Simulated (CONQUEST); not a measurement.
HfS2:

```
Hf S
1.0
     3.63966    0.00000    0.00000
     0.00000    6.05556    0.00000
     0.00000    0.00000    6.30408
Hf S
2 4
Direct
  0.47462 0.00743 0.49960
  0.97462 0.00743 0.99960
  0.48328 0.23809 0.16534
  0.98328 0.23809 0.66534
  0.49768 0.75579 0.82667
  0.99768 0.75579 0.32667
```

The cell is a database's computed one.

The cell isn't the ideal one: atoms moved at random, drawn with an rms of 0.05 Å.

Base run:

```yaml
Program: CONQUEST 1.3
Functional: PBE
Potentials_or_basis: PseudoDojo NC PBE, DZP, grid cutoff 150 Ha
k_mesh: 7 × 5 × 4
Occupations: fermi-dirac, width 0.05 eV
Spin: no spin polarisation
```

Its results: band gap on the k mesh 1.01 eV; pressure 0.2 GPa; largest force 0.959 eV/Å.

Problem. The run is repeated on the same cell with these changes: potentials or basis from PseudoDojo NC PBE, DZP, grid cutoff 150 Ha to PseudoDojo NC PBE, SZ, grid cutoff 120 Ha. What comes out?

Solution. Band gap on the k mesh 0.95 eV; pressure 2.2 GPa; largest force 0.949 eV/Å.

Caveats: spin-orbit coupling is left out, which moves the levels of the heavy elements; an odd mesh through Γ misses points on the zone boundary, where band edges often lie; the basis of atomic orbitals isn't converged, which shifts pressures, moduli and gaps; the box holds several primitive cells, so bands are folded and the points are those of the box's own zone (some runs); the atomic basis is small (some runs).

Of two timed runs behind this (PBE single point), the shorter took 18 s of wall time and the longer 96 s, on one thread of AMD EPYC 9R14 (Zen 4) or Intel Xeon Platinum 8375C (Ice Lake). Launch command: `Conquest`. The hosts were shared with other jobs, which can slow a run.
